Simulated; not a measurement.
# FeCO3, a database entry at a rescaled volume

```
Fe C O
1.0
     2.19228    1.26571    4.23230
    -2.19228    1.26571    4.23230
     0.00000   -2.53142    4.23230
Fe C O
2 2 6
Direct
  0.00000 0.00000 0.00000
  0.50000 0.50000 0.50000
  0.25000 0.25000 0.25000
  0.75000 0.75000 0.75000
  0.54010 0.95990 0.25000
  0.25000 0.54010 0.95990
  0.95990 0.25000 0.54010
  0.45990 0.04010 0.75000
  0.75000 0.45990 0.04010
  0.04010 0.75000 0.45990
```

Level: PBE, with U_eff = 5.98 eV on Fe d (all-electron-ortho-atomic projectors), no spin polarisation; 420 eV; 7×7×7 Γ-centred mesh; cold occupations (width 0.0424 eV); the program, fixed geometry.

Forces: The largest is on O6 (and as large on other atoms): 0.66 eV/Å, components (0.33, -0.57, 0.00). It makes 0° with the line to a nearest neighbour, C3 at 1.27 Å, pointing towards it.
Stress: The pressure is 52.1 GPa (compression positive), so with the atoms held at these fractions the cell would first expand. The principal stresses 51.2, 51.2, 53.9 GPa differ, so its shape would change too.
Electronic structure: The gap is 3.18 eV, indirect (the least direct gap found is 3.53 eV). A semilocal functional usually gives too small a gap.
Band edges: Within 0.7 eV of the edges, the states project mainly on Fe d (59 %) and O p (39 %) below the gap and on C p (41 %), O p (30 %) and Fe d (24 %) above it.
Charges: Bader charges in e: Fe +1.32, C +2.28, O -1.20. In the mean C gives up most and O takes most.

Origin: a database entry at a rescaled volume. Caveats: no spin polarisation, so a magnetic state may lie lower; atoms or cell far from equilibrium.

Run time: the run behind this (10 atoms in its input) took 72 s on one thread (processor not recorded). The program was a development build.
